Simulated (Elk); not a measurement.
## Momentum density of Tl (P6_3/mmc)

```
Tl
1.0
     3.45600    0.00000    0.00000
    -1.72800    2.99298    0.00000
     0.00000    0.00000    5.52500
Tl
2
Direct
  0.33333 0.66667 0.25000
  0.66667 0.33333 0.75000
```

The conventional cell has a = 3.456 Å, b = 3.456 Å, c = 5.525 Å, α = 90.00°, β = 90.00°, γ = 120.00°. Around Tl (atom 1) lie 12 Tl at 3.41 to 3.46 Å.

Computed, not measured; unless marked otherwise by LDA, all-electron APW+lo in Elk 11.2.3 with local patches, scalar-relativistic. k mesh 10×10×6, Fermi-Dirac smearing of 0.027 eV, RKmax 7.5. Cell and positions are as listed in the database, not relaxed.

The momentum density of the 38 electrons in bands (cores left out) is summed up to 8 bohr⁻¹ and integrated over planes: J(p) = ∬ ρ(p) d²p⊥, in electrons a cell per bohr⁻¹, impulse approximation, no correlation correction.

(1) What are the directional profiles (Cartesian directions)?

(2) How many electrons have |p| along the first direction under 4 bohr⁻¹?

Results:

(1) 

```tsv
p (bohr⁻¹)	J[x]	J[y]	J[z]
0.00	12.780	12.658	12.675
0.25	12.151	12.258	12.116
0.50	10.653	10.582	10.526
0.75	8.030	8.142	8.238
1.00	7.119	7.121	7.120
1.25	6.308	6.278	6.294
1.50	5.313	5.268	5.255
1.75	4.133	4.210	4.221
2.00	3.186	3.206	3.183
2.25	2.381	2.354	2.353
2.50	1.687	1.647	1.655
2.75	1.115	1.144	1.139
3.00	0.768	0.773	0.779
3.25	0.530	0.528	0.524
3.50	0.367	0.363	0.365
3.75	0.264	0.267	0.266
4.00	0.213	0.213	0.212
```

(2) Twice the area under J[x] is 35.25 (the cutoff trims the planes, and the coarse grid in p adds an error of a per cent or so) of 38; the rest lies at higher momentum, in the tails that orthogonality to the cores and any tightly bound shells give, or beyond the cutoff.

Known limits: no spin-orbit coupling on heavy atoms; this read-out of Elk was held against a second program or published values on a few crystals only; momentum cutoff trims the tails of tight shells; anisotropy of a metal carries mesh noise.

The Elk run behind this (2 atoms in its input, one SCF iteration) took 2.3 min on one thread of Arm Neoverse V2. The command was `OMP_NUM_THREADS=1 elk`. The host was shared, so the time is rough.
